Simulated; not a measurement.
# TiNi under changes of volume

One of the cells (13.340 Å³/atom); the others are scaled copies at fixed shape and fractional positions:

```
Ni Ti
1.0
     2.98807    0.00000    0.00000
     0.00000    2.98807    0.00000
     0.00000    0.00000    2.98807
Ni Ti
1 1
Cartesian
  0.0000 0.0000 0.0000
  1.4940 1.4940 1.4940
```

The cell comes from a database or a generator and needn't be the stable form of this composition.

| Quantity | Value |
| --- | --- |
| Program | unnamed code |
| Functional | LDA |
| Potentials or basis | built-in PAW |
| Cutoff | 420 eV (not typed: the program's choice for these potentials) |
| k mesh | 9 × 9 × 9 |
| Occupations | fermi-dirac, width 0.05 eV |
| Spin | collinear spin, ferromagnetic start |
| Starting moments | [1.0, 1.0] μB |

```csv
volume (Å³/atom),energy over the lowest point (meV/atom),pressure (GPa)
12.539,0.00,2.1
12.806,?,?
13.073,6.60,-5.5
13.340,18.69,-8.7
13.606,35.83,-11.6
13.873,57.50,-14.2
14.140,83.21,-16.5
```

Task: What does the run at 12.806 Å³/atom give?

Result: Energy over the lowest point 0.15 meV/atom; pressure -1.9 GPa.

Worked out: A Birch-Murnaghan fit of order 3 (a polynomial in V^(-2/3)) to the other rows has its minimum at 12.67 Å³/atom with B0 = V·E''(V) = 191 GPa and B' = 4.4. It gives 0.12 meV/atom at 12.806 Å³/atom, against the run's 0.15, and -dE/dV = -2.0 GPa, against -1.9.

Energies are extrapolated to zero smearing.

Caveats: the PAW data sets come from PBE, with cores solved anew for the run's functional, which leaves a small shift of forces and pressure; the starting moments weren't kept.

Time and hardware: 7 timed runs behind this (LDA single point; inputs of 2 atoms) took 2.1 to 3 s of wall time each (median 2.5 s), on 2 threads of Arm Neoverse V1. Launch command: `dft run input.yaml --threads 2 --pin off --max-ram 5632MiB --backend cpu --events-out ev --progress --plain --runs-dir out`. The hosts were shared, and the program was a development build.
